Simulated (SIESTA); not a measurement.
# GaN (P6_3mc) in SIESTA: further runs, part 3 of 3

SIESTA 5.4.2. Earlier steps stand in the parts before.

### 12 Equation of state, PBE

Potentials or basis: PseudoDojo 0.5 standard (PBE files), DZP (energy shift 0.002 Ry; radii capped at 9.5 bohr).

No new run: the results of the series are fitted here.

What came out:

- Equilibrium volume: 11.99 Å³/atom (rough: see the caveat)
- Bulk modulus at fixed shape and positions: 168 GPa (rough)

Energy against volume, from the lowest point:
| volume (Å³/atom) | energy (meV/atom) |
| --- | --- |
| 10.632 | 101.52 |
| 10.858 | 67.83 |
| 11.084 | 41.84 |
| 11.310 | 22.84 |
| 11.537 | 9.77 |
| 11.763 | 2.34 |
| 11.989 | 0.00 |

Caveat: the minimum lies near or beyond the end of the volumes run; semicore shells carry a single zeta, which can move pressures by several GPa and volumes by a few percent; the cell was scaled at fixed shape and fractional positions, which overstates the stiffness of a crystal with free parameters, most of all of layers and chains; the basis of atomic orbitals isn't converged, which shifts pressures, moduli and gaps.

### 13 Band structure, PBE

Contents of GaN.fdf:

```
SystemName                      GaN
SystemLabel                     GaN
NumberOfSpecies                 2
NumberOfAtoms                   4
%block ChemicalSpeciesLabel
  1  31 Ga
  2   7 N
%endblock ChemicalSpeciesLabel

LatticeConstant                 1.0 Ang
%block LatticeVectors
     3.1800000000     0.0000000000     0.0000000000
    -1.5900000000     2.7539607840     0.0000000000
     0.0000000000     0.0000000000     5.1660000000
%endblock LatticeVectors
AtomicCoordinatesFormat         Fractional
%block AtomicCoordinatesAndAtomicSpecies
     0.6666666667     0.3333333333     0.5000000000  1  Ga
     0.3333333333     0.6666666667     0.0000000000  1  Ga
     0.6666666667     0.3333333333     0.8750000000  2  N
     0.3333333333     0.6666666667     0.3750000000  2  N
%endblock AtomicCoordinatesAndAtomicSpecies

%block kgrid.MonkhorstPack
   10   0   0  0.0
    0  10   0  0.0
    0   0   5  0.0
%endblock kgrid.MonkhorstPack
XC.Functional                   GGA
XC.Authors                      PBE
PAO.BasisSize                   DZP
PAO.EnergyShift                 0.002 Ry
Mesh.Cutoff                     800 Ry
OccupationFunction              FD
ElectronicTemperature           0.05 eV
MaxSCFIterations                120
SCF.MustConverge                false
SCF.Mixer.Method                Pulay
SCF.Mixer.Weight                0.25
SCF.Mixer.History               8
SCF.DM.Tolerance                5.0e-05
SCF.H.Tolerance                 1.0e-03 eV
WriteForces                     true
Charge.Mulliken                 end
BandLinesScale                  ReciprocalLatticeVectors
%block BandLines
    1    0.000000   0.000000   0.000000  \Gamma
   11    0.500000   0.000000   0.000000  M
    7    0.333333   0.333333   0.000000  K
   13    0.000000   0.000000   0.000000  \Gamma
    6    0.000000   0.000000   0.500000  A
   11    0.500000   0.000000   0.500000  L
    7    0.333333   0.333333   0.500000  H
   13    0.000000   0.000000   0.500000  A
    1    0.500000   0.000000   0.500000  L
    6    0.500000   0.000000   0.000000  M
    1    0.333333   0.333333   0.000000  K
    6    0.333333   0.333333   0.500000  H
%endblock BandLines
%block PAO.Basis
  Ga 6
  n=3 0 1
    2.240
  n=4 0 2
    6.020 0.000
  n=3 1 1
    2.486
  n=4 1 2
    9.500 0.000
  n=3 2 1
    3.752
  n=4 2 1
    9.500
%endblock PAO.Basis
```

Potentials or basis: PseudoDojo 0.4 stringent (PBE files), DZP (energy shift 0.002 Ry; radii capped at 9.5 bohr).

On the command line:

```sh
$ siesta GaN.fdf > GaN.out 2>&1
```

Hardware: 1 thread of Arm Neoverse V1, shared host.

It converged, with:

| Quantity | Value |
| --- | --- |
| Free energy | -14079.0220 eV |
| Pressure | 5.3 GPa |
| Largest force | 0.156 eV/Å |
| Band gap on the k mesh | 2.57 eV, direct |
| Band gap along the path | 2.51 eV, indirect (least direct gap 2.53 eV) |

Forces on the atoms (eV/Å):
```
Ga   0.000  0.000 -0.156
Ga   0.000  0.000 -0.156
N    0.000  0.000  0.154
N    0.000  0.000  0.154
```

Stress tensor (GPa, compression positive):
```
4.40 0.00 0.00
0.00 4.40 0.00
0.00 0.00 7.13
```

Levels at the corners of the path, in eV from the valence-band top:
```csv
point,band 23,band 24,band 25,band 26,band 27,band 28,band 29,band 30
Γ,-1.06,-0.01,0.00,0.00,2.57,4.72,9.67,9.88
M,-4.31,-2.83,-2.30,-0.98,5.41,5.82,6.28,9.17
K,-5.34,-3.09,-3.09,-2.76,5.14,8.50,8.50,8.74
Γ,-1.06,-0.01,0.00,0.00,2.57,4.72,9.67,9.88
A,-0.53,-0.53,-0.53,-0.53,4.50,4.50,9.10,9.10
L,-1.99,-1.99,-1.96,-1.96,4.61,4.61,8.46,8.46
H,-4.28,-4.28,-1.52,-1.52,6.88,6.88,7.57,7.57
A,-0.53,-0.53,-0.53,-0.53,4.50,4.50,9.10,9.10
L,-1.99,-1.99,-1.96,-1.96,4.61,4.61,8.46,8.46
M,-4.31,-2.83,-2.30,-0.98,5.41,5.82,6.28,9.17
K,-5.34,-3.09,-3.09,-2.76,5.14,8.50,8.50,8.74
H,-4.28,-4.28,-1.52,-1.52,6.88,6.88,7.57,7.57
```

Caveat: semicore shells carry a single zeta, which can move pressures by several GPa and volumes by a few percent; the valence orbitals were made in a potential fitted to the semicore shell under them, which widens gaps by tenths of an eV or more; the basis of atomic orbitals isn't converged, which shifts pressures, moduli and gaps.

### 14 For comparison

An earlier run on the cell as given: functional PBE; potentials or basis PseudoDojo 0.4 standard (PBE files); basis DZP (energy shift 0.002 Ry; radii capped at 9.5 bohr); grid cutoff 800 Ry; energy shift 0.002 Ry; k mesh 10 × 10 × 5; occupations fermi-dirac, width 0.05 eV; no spin polarisation.

- Pressure: 11.3 GPa
- Largest force: 0.131 eV/Å
- Band gap on the k mesh: 1.99 eV, direct

### 15 Summary

| task | level | potentials or basis | spin | k mesh | broadening (eV) | window to (eV) | polarisation | direction | optical mesh offset | gap on the mesh (eV) | pressure (GPa) | largest force (eV/Å) |
| --- | --- | --- | --- | --- | --- | --- | --- | --- | --- | --- | --- | --- |
| band structure | LDA | PseudoDojo 0.4 standard (PBE files, fully relativistic), DZP (energy shift 0.002 Ry; radii capped at 9.5 bohr) | non-collinear, zero start, SOC | 8 × 8 × 4 | - | - | - | - | - | 1.79 | 0.4 | 0.11 |
| optical spectrum | PBE | PseudoDojo 0.4 standard (PBE files), TZP (energy shift 0.002 Ry; radii capped at 9.5 bohr) | off | 8 × 8 × 4 | 0.3 eV | 40 eV | unpolarized | 0.0 0.0 1.0 | true | 1.98 | 10.7 | 0.12 |
| optical spectrum | LDA | PseudoDojo 0.4 standard (LDA files), DZP (energy shift 0.002 Ry; radii capped at 9.5 bohr) | off | 8 × 8 × 4 | 0.2 eV | 40 eV | unpolarized | 0.0 0.0 1.0 | true | 2.03 | -0.5 | 0.12 |
| equation of state | PBE | PseudoDojo 0.5 standard (PBE files), DZP (energy shift 0.002 Ry; radii capped at 9.5 bohr) | off | 10 × 10 × 5 | - | - | - | - | - | - | - | - |
| band structure | PBE | PseudoDojo 0.4 stringent (PBE files), DZP (energy shift 0.002 Ry; radii capped at 9.5 bohr) | off | 10 × 10 × 5 | - | - | - | - | - | 2.57 | 5.3 | 0.16 |
| single point | PBE | PseudoDojo 0.4 standard (PBE files), DZP (energy shift 0.002 Ry; radii capped at 9.5 bohr) | off | 10 × 10 × 5 | - | - | - | - | - | 1.99 | 11.3 | 0.13 |

Alike in all rows: cell as given; smearing fermi-dirac 0.05 eV; grid cutoff 800 Ry; energy shift 0.002 Ry.

Caveats: semicore shells carry a single zeta, which can move pressures by several GPa and volumes by a few percent; the basis of atomic orbitals isn't converged, which shifts pressures, moduli and gaps; the basis holds too few empty states to meet the f-sum rule, so the spectrum is short of weight at high energy (some runs); spectra need much finer meshes, so this one isn't converged (some runs); independent-particle spectra lack excitons (some runs); the potentials were made for another functional, which shifts forces and pressure (some runs); the minimum lies near or beyond the end of the volumes run (some runs).

Absolute energies hang on the potentials; compare differences alone.

### 16 Against experiment

Step 2. Measured gap of GaN: 3.503 eV (direct; quoted in “Studying electronic properties in GaN without electrical contacts using γ-γ vs e−-γ Perturbed Angular Correlations”, 2019, pmc:6823545). This calculation gives 1.79 eV (-1.71 eV). The value is that of LDA in an atomic basis (PseudoDojo 0.4 standard (PBE files, fully relativistic), DZP (energy shift 0.002 Ry; radii capped at 9.5 bohr)), whose error adds to the functional's,, without temperature or zero-point motion. Semilocal functionals fall short of measured gaps as a rule.

Step 3. Measured gap of GaN: 3.503 eV (direct; quoted in “Studying electronic properties in GaN without electrical contacts using γ-γ vs e−-γ Perturbed Angular Correlations”, 2019, pmc:6823545). This calculation gives 1.98 eV (-1.52 eV). Spin-orbit coupling on Ga is left out. The value is that of PBE in an atomic basis (PseudoDojo 0.4 standard (PBE files), TZP (energy shift 0.002 Ry; radii capped at 9.5 bohr)), whose error adds to the functional's, on a finite k mesh, which can miss the band edges, without temperature or zero-point motion. Semilocal functionals fall short of measured gaps as a rule.

Step 4. Measured gap of GaN: 3.503 eV (direct; quoted in “Studying electronic properties in GaN without electrical contacts using γ-γ vs e−-γ Perturbed Angular Correlations”, 2019, pmc:6823545). This calculation gives 2.03 eV (-1.48 eV). Spin-orbit coupling on Ga is left out. The value is that of LDA in an atomic basis (PseudoDojo 0.4 standard (LDA files), DZP (energy shift 0.002 Ry; radii capped at 9.5 bohr)), whose error adds to the functional's, on a finite k mesh, which can miss the band edges, without temperature or zero-point motion. Semilocal functionals fall short of measured gaps as a rule.

Step 13. A measured gap of GaN is 3.503 eV (direct; quoted in “Studying electronic properties in GaN without electrical contacts using γ-γ vs e−-γ Perturbed Angular Correlations”, 2019, pmc:6823545); the calculated 2.51 eV misses it by -1.00 eV. Spin-orbit coupling on Ga is left out. The value is that of PBE in an atomic basis (PseudoDojo 0.4 stringent (PBE files), DZP (energy shift 0.002 Ry; radii capped at 9.5 bohr)), whose error adds to the functional's,, without temperature or zero-point motion. Semilocal functionals fall short of measured gaps as a rule.
